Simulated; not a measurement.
The system is ScAl2.

```
CELL_PARAMETERS angstrom
0.00000 3.77765 3.77765
3.77765 0.00000 3.77765
3.77765 3.77765 0.00000
ATOMIC_POSITIONS crystal
Sc 0.25000 0.25000 0.25000
Sc 0.00000 0.00000 0.00000
Al 0.62500 0.62500 0.12500
Al 0.62500 0.12500 0.62500
Al 0.12500 0.62500 0.62500
Al 0.62500 0.62500 0.62500
```

The cell comes from a database or a generator and needn't be the stable form of this composition.

```yaml
Program: an electronic-structure code
Task: single point
Functional: PBE
Potentials_or_basis: built-in PAW
Cutoff: "420 eV (not typed: the program's choice for these potentials)"
k_mesh: 6 × 6 × 6
Occupations: fermi-dirac, width 0.05 eV
Spin: no spin polarisation
```

On this cell: pressure 1.1 GPa; largest force zero by symmetry; band gap on the k mesh none (metal or under the smearing width).

The same run follows on a disturbed copy (atoms moved at random, drawn with an rms of 0.05 Å):

```
CELL_PARAMETERS angstrom
0.00000 3.77765 3.77765
3.77765 0.00000 3.77765
3.77765 3.77765 0.00000
ATOMIC_POSITIONS crystal
Sc 0.26208 0.25452 0.24730
Sc 0.01265 0.00130 0.99278
Al 0.61025 0.62708 0.12622
Al 0.62307 0.12996 0.61242
Al 0.12029 0.62914 0.62643
Al 0.62680 0.61423 0.63164
```

Q: What does the disturbed cell give?

A: The energy (extrapolated to zero smearing) moves by +9.6 meV/atom; pressure 1.4 GPa; largest force 0.508 eV/Å; band gap on the k mesh none (metal or under the smearing width).

Forces in eV/Å, atoms in the order of the input:
```
Sc  -0.107 -0.244 -0.358
Sc   0.120 -0.148 -0.247
Al   0.008  0.172  0.478
Al  -0.006  0.349 -0.126
Al   0.042  0.089  0.040
Al  -0.057 -0.218  0.213
```

Stress tensor (GPa, compression positive):
```
 1.22  0.01 -0.02
 0.01  1.43  0.02
-0.02  0.02  1.45
```

Cost: of two timed runs behind this (PBE single point; inputs of 6 atoms), the shorter took 1.4 s of wall time and the longer 9.1 s, on 2 threads of Arm Neoverse V2. Launch command: `dft run input.yaml --threads 2 --pin off --max-ram 5120MiB --backend cpu --events-out ev --progress --plain --runs-dir out`. The hosts were shared with other jobs. The program was a development build.
